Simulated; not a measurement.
**Energy ranking of MgCo₂ structures**

Level of theory: DFT PBE, scalar-relativistic, plane waves, PAW. All cells share a 420 eV cutoff and Γ-centred k meshes spaced at most 0.3 Å⁻¹ (0.19 for metals, 2π included).

All energies are static (0 K, no zero-point motion). Only the structures computed here compete, so a lower one can exist. The k mesh leaves about 4 meV/atom of noise in metals. Magnetic atoms first started from parallel or listed moments, and other orders weren't tried. A dash marks a run without spin. The functional can misorder magnetic and non-magnetic phases.

| # | started from | space group | atoms | V (Å³/atom) | ΔE (meV/atom) | gap on mesh (eV) | net m per atom / largest site m (μB) |
| --- | --- | --- | --- | --- | --- | --- | --- |
| 1 | database cell | P6_3/mmc (No. 194) | 12 | 13.2 | 0 | 0.00 | 0.89 / 1.47 |
| 2 | CaC2 type, changed | I4/mmm (No. 139) | 3 | 12.7 | 232 | 0.00 | - |

The lowest structure: Space group P6_3/mmc (No. 194), hexagonal, a = 4.826 Å, c = 7.876 Å. Around Mg lie 12 Co at 2.82–2.83 Å and 4 Mg at 2.94–2.96 Å; Co on Wyckoff site a (2 atoms of the primitive cell) is coordinated by 6 Co at 2.43 Å and 6 Mg at 2.83 Å; Co on Wyckoff site h (6 atoms of the primitive cell) has 6 Co at 2.36–2.47 Å and 6 Mg at 2.82–2.83 Å. Its energy against the elements is -0.02 eV/atom. The zero of energy is the lowest elemental structures computed at the same level; no fitted shifts are applied.

Space group P6_3/mmc (No. 194). a = 4.826 Å, b = 4.826 Å, c = 7.876 Å, α = 90.00°, β = 90.00°, γ = 120.00°
| atom | site | symmetry | x | y | z |
| --- | --- | --- | --- | --- | --- |
| Mg | 4f | 3m. | 0.3333 | 0.6667 | 0.0631 |
| Co | 2a | -3m. | 0.0000 | 0.0000 | 0.0000 |
| Co | 6h | mm2 | 0.3410 | 0.1705 | 0.2500 |

The second: Space group I4/mmm (No. 139), tetragonal, a = 2.654 Å, c = 10.818 Å. Mg is coordinated by 4 Mg at 2.65 Å and 8 Co at 2.75 Å; Co is coordinated by 4 Co at 2.34 Å, 4 Co at 2.65 Å and 4 Mg at 2.75 Å.

Run times: 6 of the runs behind this (inputs of 2 to 12 atoms) took 5.3 s to 9.4 min of wall time each (median 38 s), on 1 to 4 threads of Arm Neoverse V1 or Intel Xeon 6975P-C (Granite Rapids), where recorded. Launch command of the longest: `dft run input.yaml --threads 1 --pin off --max-ram 2560MiB --backend cpu --events-out ev --progress --plain --runs-dir out`. Some hosts were shared, so the times are rough. The program was a development build.
